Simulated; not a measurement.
The system is YSb.

```
Sb Y
1.0
     0.00000    3.09500    3.09500
     3.09500    0.00000    3.09500
     3.09500    3.09500    0.00000
Sb Y
1 1
Direct
  0.00000 0.00000 0.00000
  0.50000 0.50000 0.50000
```

* Program: an electronic-structure code
* Task: relaxation of cell and atoms
* Functional: PBEsol0
* Potentials or basis: built-in PAW
* Cutoff: 420 eV (not typed: the program's choice for these potentials)
* k mesh: 4 × 4 × 4
* Occupations: fermi-dirac, width 0.05 eV
* Spin: no spin polarisation

At the start: volume 29.65 Å³/atom.

Question: Where does the relaxation end?

Answer: It ends after 5 steps and the volume is 28.78 Å³/atom (-2.9 %); space group Fm-3m (No. 225, to 0.05 Å).

The path:
| step | energy change (eV) | largest force (eV/Å) | volume (Å³) |
| --- | --- | --- | --- |
| 1 | 0.0000 | 0.0000 | 59.29 |
| 2 | -0.0020 | 0.0000 | 56.04 |
| 3 | -0.0110 | 0.0000 | 57.63 |
| 4 | -0.0111 | 0.0000 | 57.57 |
| 5 | -0.0108 | 0.0000 | 57.57 |

Final structure:
```
Sb Y
1.0
     0.00000    3.06465    3.06465
     3.06465    0.00000    3.06465
     3.06465    3.06465    0.00000
Sb Y
1 1
Direct
  0.00000 0.00000 0.00000
  0.50000 0.50000 0.50000
```

Caveat: the k mesh is coarse (spacing up to 0.44 Å⁻¹), so the values aren't converged, least of all with exact exchange; the plane-wave basis is chosen anew once the cell has moved, so the energies of steps on either side of that aren't comparable; the PAW data sets come from PBE, with cores solved anew for the run's functional, which leaves a small shift of forces and pressure.

Cost: the PBEsol0 cell relaxation behind this (2 atoms in its input) took 49 s (wall time) on 2 threads of Arm Neoverse V1, with a peak memory of 0.84 GiB. Command: `dft run input.yaml --threads 2 --pin off --max-ram 5632MiB --backend cpu --events-out ev --progress --plain --runs-dir out`. The host was shared, and the program was a development build.
